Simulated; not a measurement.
Compressing BaGaGeH: a fit and a missing row

BaGaGeH, P3m1, a = 4.306 Å, c = 5.094 Å. The structure is a COD entry; whether it is the stable form wasn't checked. The program: PBEsol, PAW, 420 eV, Γ-centred 12×12×8 mesh on 4 atoms, Gaussian smearing 0.01 eV; no spin polarisation. Shape and atoms are relaxed at each volume; pressure is positive in compression.

| V (Å³/atom) | P (GPa) |
| --- | --- |
| 19.228 | 3.29 |
| 19.842 | ? |
| 20.456 | -0.01 |
| 21.069 | -1.31 |
| 21.683 | -2.43 |

Q: Take V0 = 20.456 Å³/atom, count pressures from its P0 = -0.01 GPa, fit the third-order Birch–Murnaghan form to the other rows, and predict the missing pressure.

A: With the Eulerian strain f = ½[(V0/V)^(2/3) − 1] and y = (P − P0)/[3f(1 + 2f)^(5/2)], the form is the line y = B0 + 1.5 B0 (B0′ − 4) f. Rows (f, y): 0.02107, 47.1; -0.00975, 46.7; -0.01905, 46.7. Means f = -0.002577, y = 46.833; Σ(Δf)² = 0.0008820, ΣΔfΔy = 0.009459; the slope is their ratio. y = 46.86 + 10.72 f GPa, so B0 = 46.9 GPa and B0′ = 4 + 2 × (10.72)/(3 × 46.86) = 4.15. At V = 19.842, f = 0.01026, y = 46.97 and P = 1.51 GPa. The run gave 1.53 GPa, so the fit is 0.02 GPa too low, a small miss on the scale of the series.

Cost: 5 runs of about 19 core-minutes in all, on Arm Neoverse V1 (shared hosts).